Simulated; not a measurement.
## HfS under changes of volume

One of the cells (17.016 Å³/atom); the others are scaled copies at fixed shape and fractional positions:

```xyz
2
Lattice="3.3852 0.0000 0.0000 -1.6926 2.9317 0.0000 0.0000 0.0000 3.4292" Properties=species:S:1:pos:R:3 pbc="T T T"
Hf    0.0000    0.0000    0.0000
S     1.6926    0.9772    1.7146
```

The cell comes from a database or a generator and needn't be the stable form of this composition.

```yaml
Program: an electronic-structure code
Functional: LDA
Potentials_or_basis: all-electron LAPW, scalar-relativistic
Cutoff: 242 eV (chosen from the basis error)
Basis_error_allowed: 0.001 eV/atom
k_mesh: 9 × 9 × 8
Occupations: fermi-dirac, width 0.05 eV
Spin: no spin polarisation
```

```tsv
volume (Å³/atom)	energy over the lowest point (meV/atom)	pressure (GPa)
15.995	2.69	3.2
16.336	0.00	-0.6
16.676	?	?
17.016	16.79	-7.1
17.357	34.73	-9.8
17.697	58.15	-12.2
18.037	86.45	-14.4
```

Question: What does the run at 16.676 Å³/atom give?

Answer: Energy over the lowest point 4.97 meV/atom; pressure -4.0 GPa.

Worked out: A Birch-Murnaghan fit of order 3 (a polynomial in V^(-2/3)) to the other rows has its minimum at 16.28 Å³/atom with B0 = V·E''(V) = 175 GPa and B' = 4.3 at fixed shape and positions, which overstates the stiffness. It gives 4.98 meV/atom at 16.676 Å³/atom, against the run's 4.97, and -dE/dV = -4.0 GPa, against -4.0.

Energies are extrapolated to zero smearing.

Cost: 7 timed runs behind this (LDA single point; inputs of 2 atoms) took 23 to 29 s of wall time each (median 26 s), on one thread of Intel Xeon at 2.7 GHz. Launch command: `dft run input.yaml --threads 1 --pin off --max-ram 3072MiB --backend cpu --events-out ev --progress --plain --runs-dir out`. The hosts were shared, and the program was a development build.
